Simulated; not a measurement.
CrSBr:

```
Br Cr S
1.0
     3.54046    0.00000    0.00000
     0.00000    4.75547    0.00000
     0.00000    0.00000    8.39404
Br Cr S
2 2 2
Direct
  0.50000 0.50000 0.33404
  0.00000 0.00000 0.66596
  0.00000 0.50000 0.12126
  0.50000 0.00000 0.87874
  0.00000 0.00000 0.07050
  0.50000 0.50000 0.92950
```

The cell is a database's computed one.

Base run:

```yaml
Program: an electronic-structure code
Functional: r2SCAN
Potentials_or_basis: all-electron LAPW, scalar-relativistic
Cutoff: 258 eV (chosen from the basis error)
Basis_error_allowed: 0.002 eV/atom
k_mesh: 8 × 6 × 3
Occupations: fermi-dirac, width 0.05 eV
Spin: collinear spin, ferromagnetic start
Starting_moments: "[0.0, 0.0, 3.0, 3.0, 0.0, 0.0] μB"
```

Its results: band gap on the k mesh 1.07 eV, indirect (least direct gap 1.08 eV); pressure -0.1 GPa; net moment 6.00 μB per cell; site moments Br -0.00; Cr +2.98; S -0.11 μB; largest force 0.016 eV/Å.

Question: The run is repeated on the same cell with these changes: functional from r2SCAN to PBEsol. What comes out?

Answer: Band gap on the k mesh 0.32 eV, direct; pressure -2.9 GPa; net moment 6.00 μB per cell; site moments Br +0.01; Cr +2.92; S -0.10 μB; largest force 0.340 eV/Å.

r2SCAN gives the wider gap, since meta-GGAs in the generalised Kohn-Sham scheme recover part of the derivative discontinuity.

Caveats: only a ferromagnetic start was run, and an antiferromagnetic order may lie lower in energy.

Wall times with 6 atoms in the input: PBEsol band structure, 1.8 min; r2SCAN band structure, 1.8 min. They ran on 4 threads of Arm Neoverse V1. Launch command: `dft run input.yaml --threads 4 --pin off --max-ram 14336MiB --backend cpu --events-out ev --progress --plain --runs-dir out`. The times give a sense of scale, and aren't a controlled comparison. The hosts were shared with other jobs. The program was a development build.
